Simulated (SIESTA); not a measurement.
The system is Ni.

```
Ni
1.0
     0.00000    1.73757    1.73757
     1.73757    0.00000    1.73757
     1.73757    1.73757    0.00000
Ni
1
Direct
  0.00000 0.00000 0.00000
```

Base run:

- Program: SIESTA 5.4.2
- Functional: PBE
- Potentials or basis: PseudoDojo 0.4 standard (PBE files)
- Basis: SZ (energy shift 0.003 Ry)
- Grid cutoff: 800 Ry
- Energy shift: 0.003 Ry
- k mesh: 9 × 9 × 9
- Occupations: fermi-dirac, width 0.05 eV
- Spin: collinear spin, ferromagnetic start
- Starting moments: [1.0] μB

Its results: band gap on the k mesh none (metal or under the smearing width); pressure 42.6 GPa; net moment 0.48 μB per cell; site moments Ni +0.48 μB.

**Question.** The run is repeated on the same cell with these changes: basis from SZ (energy shift 0.003 Ry) to TZDP (energy shift 0.003 Ry; two zetas on semicore shells). What comes out?

**Answer.** Band gap on the k mesh none (metal or under the smearing width); pressure 7.5 GPa; net moment 0.51 μB per cell; site moments Ni +0.51 μB.

Caveats: short orbitals over semicore shells can move pressures by several GPa; the basis of atomic orbitals isn't converged, which shifts pressures, moduli and gaps; the basis has no polarisation orbitals (some runs); the pressure on the cell as given is tens of GPa (some runs).

Cost: of two timed runs behind this (PBE single point), the shorter needed 5.4 s of wall time and the longer 70 s, on one thread of Intel Xeon 6975P-C (Granite Rapids). Launch command of the longer: `siesta Ni.fdf > Ni.out 2>&1`. The hosts were shared, so the times are rough.
